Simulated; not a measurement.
## Computed properties of NaTiS₂

```yaml
crystal:
  lattice:
    - [1.73450, 1.00141, 6.86000]
    - [-1.73450, 1.00141, 6.86000]
    - [0.00000, -2.00283, 6.86000]
  atoms:
    - { symbol: Na, position: [0.50000, 0.50000, 0.50000] }
    - { symbol: Ti, position: [0.00000, 0.00000, 0.00000] }
    - { symbol: S, position: [0.27400, 0.27400, 0.27400] }
    - { symbol: S, position: [0.72600, 0.72600, 0.72600] }
```

Atom numbers follow the list: Na1, Ti2, S3, S4.

The cell comes from COD entry 1538532, which wasn't checked; take it as a given geometry.

Spin polarisation is left out, and whether a magnetic state lies lower isn't shown here.

Methods: DFT, PBE, all-electron LAPW, scalar-relativistic; DFT, PBE, PAW with the program's default frozen-core files, scalar-relativistic.

For LAPW: a Γ-centred 11×11×11 k mesh, Fermi–Dirac smearing of 0.08 eV, basis error target 1 meV/atom, no spin polarisation. PAW takes a cutoff of 420 eV at this cell. The runs share mesh, smearing and spin set-up. Values come from LAPW unless marked.

| Item | Value |
| --- | --- |
| Pressure at this cell | 11.88 GPa |
| Band gap | none: with an odd electron count and no spin polarisation the bands can't all be full, a metal in this set-up (spin order or a larger cell could open a gap) |
| Stress xx, yy, zz (compression positive) | 11.99, 11.99, 11.66 GPa |
| Largest force | 3.297 eV/Å on S3 |
| Density of states at the Fermi level (0.2 eV bin) | 3.60 states/eV per cell |
| Löwdin charges (with 0.18 e of the cell spilling out of the atomic basis, so their sizes and signs hang on that basis) | Na1 0.64, Ti2 0.62, S3 -0.54 e |
| Bader charges (from the PAW run) | Na1 +0.83, Ti2 +1.61, S3 -1.22 e |
| Volume per atom | 17.87 Å³ |

Time and hardware: of two timed runs behind this (inputs of 4 atoms), the shorter took 48 s of wall time and the longer 2.2 min, on one thread of Arm Neoverse V1. Launch command: `dft run input.yaml --threads 1 --pin off --max-ram 3072MiB --backend cpu --events-out ev --progress --plain --runs-dir out`. The hosts were shared with other jobs. The program was a development build.
